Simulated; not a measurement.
**Ta2O5: do the settings matter for the field gradients?**

Cell: a computed structure from the Materials Project (it need not be an observed phase), atoms as given.

Space group Pmmn:1 (No. 59); a = 3.8152, b = 12.9677, c = 3.8927 Å.

```
site  Wyckoff  site symmetry       x       y       z
  Ta       4e            m..  0.0000  0.6457  0.5428
  O5       4e            m..  0.5000  0.6852  0.5033
  O9       4e            m..  0.0000  0.3510  0.0127
 O12       2b            mm2  0.5000  0.0000  0.4919
```

One atom of each set is listed.

Reference run. Computed with an electronic-structure code: DFT, PBE, plane waves and PAW (field gradients read without the response of the frozen cores, which leaves them typically 4 to 6 % off), scalar-relativistic, 420 eV cutoff, Γ-centred 5×2×5 k-points, Fermi–Dirac smearing 0.02 eV.

Task: The input is changed as follows: `hamiltonian.xc`: pbe → rpbe. What happens to V_zz (10²¹ V/m²) and η?

Result: 

| site | V_zz reference | η reference | V_zz changed | η changed |
| --- | --- | --- | --- | --- |
| Ta | -31.4 | 0.17 | -31.1 | 0.16 |
| O5 | -5.54 | 0.46 | -5.68 | 0.49 |
| O9 | -0.21 | 0.01 | 0.27 | 0.82 |
| O12 | -4.82 | 0.02 | -4.88 | 0.12 |

The largest change of V_zz along a kept axis is on Ta, from -31.4 to -31.1. In per cent, |V_zz| changes by -1 on Ta, +1 to +2 on O (all sites that start above 0.5). On O9 the largest principal value lies along another axis in the second run, so the two V_zz can't be compared directly. Its pressure is 10 GPa, against 7 GPa in the reference run. SCF iterations: 8 and 9.

On the reference run: At this cell the PBE pressure is 7 GPa, so with PBE the cell would grow if it were relaxed. The entry's cell may itself be off. The largest force is 0.4 eV/Å, so the atoms aren't at the calculated equilibrium and relaxing them would move these values. Without spin–orbit coupling the gradients at and beside Ta can be off by some per cent, at some sites by more.

Cost: of two timed runs behind this (inputs of 14 atoms), the shorter took 20 s of wall time and the longer 29 s, on one thread of Intel Xeon Platinum 8259CL (Skylake/Cascade Lake). Launch command: `dft run input.yaml --threads 1 --pin off --max-ram 3072MiB --backend cpu --events-out ev --progress --plain --runs-dir out`. The hosts were shared, and the program was a development build.
